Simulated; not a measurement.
**LaSiRu: La vacancy**

Computed with a plane-wave PAW code (scalar-relativistic, PAW set soft_2): PBEsol, no spin polarisation, 420 eV cutoff, k-mesh 3×3×3.

The relaxed host crystal (no gap at this level of theory):

```xyz
6
Lattice="4.2077 0.0000 0.0000 0.0000 4.2077 0.0000 0.0000 0.0000 7.0403" Properties=species:S:1:pos:R:3 pbc="T T T"
La    2.1038    0.0000    4.7996
La    0.0000    2.1038    2.2407
Si    2.1038    0.0000    1.1850
Si    0.0000    2.1038    5.8553
Ru    0.0000    0.0000    0.0000
Ru    2.1038    2.1038    0.0000
```

Supercell of 24 atoms, rows of the matrix [[0,-2,0],[2,0,0],[-1,1,1]] times the cell vectors; La vacancy at (0.500, 0.000, 0.682) in fractions of the cell above. Atoms are relaxed at the host's cell. The cell loses 1 of its 8 La, so this is a heavily defective crystal.

Distances from the empty La site (Å), by shell of the perfect crystal:

```csv
shell,perfect crystal,"relaxed, charge 0"
4 Ru,3.07,3.03
4 Si,3.16,3.16
1 Si,3.43,3.40
```

```json
{"charge": "0", "gap of the cell on the mesh (eV)": "0.00"}
```

Formation energy of the neutral defect: 3.16 eV, taking atoms from and to the elements' standard states (no corrections for gases), so it belongs to those chemical potentials alone.

Caveats: small supercell, so energies and levels can be off by tenths of an eV; the atoms kept the symmetry of the start, so a distorted state could lie lower.

Wall times, where recorded: PBEsol single point (24 atoms), 7.2 s; PBEsol cell relaxation (2 runs, 6 atoms), 8.8 to 17 s each; PBEsol relaxation (23 atoms), 64 s. They ran on 8 threads of Arm Neoverse V1. Launch command: `dft run input.yaml --threads 8 --pin off --max-ram 14336MiB --backend cpu --events-out ev --progress --plain --runs-dir out`. Each time covers all that its run computed. The machines were shared, and the program was a development build.
